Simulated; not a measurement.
TaRu: the effect of functional

Crystal: TaRu.

```xyz
2
Lattice="3.0325 0.0000 0.0000 0.0000 3.0325 0.0000 0.0000 0.0000 3.3663" Properties=species:S:1:pos:R:3 pbc="T T T"
Ta    1.5163    1.5163    1.6831
Ru    0.0000    0.0000    0.0000
```

The cell isn't the ideal one: volume scaled by 0.98.

Alike in all runs:

| Quantity | Value |
| --- | --- |
| Program | unnamed code |
| Task | single point |
| Potentials or basis | all-electron LAPW, scalar-relativistic |
| Cutoff | 279 eV (chosen from the basis error) |
| Basis error allowed | 0.001 eV/atom |
| k mesh | 9 × 9 × 8 |
| Occupations | fermi-dirac, width 0.05 eV |
| Spin | no spin polarisation |

```tsv
functional	pressure (GPa)
LDA	-5.3
PBEsol	?
r2SCAN	4.5
```

Task: What does the run with functional PBEsol give?

Result: Pressure 0.3 GPa.

Runs at the PBE level aren't shown here.

Wall times with 2 atoms in the input: LDA single point, 36 s; r2SCAN single point, 39 s; PBEsol single point, 43 s. They ran on one thread of AMD EPYC 7R43 (Zen 3). This isn't a like-for-like benchmark. The hosts were shared, and the program was a development build.
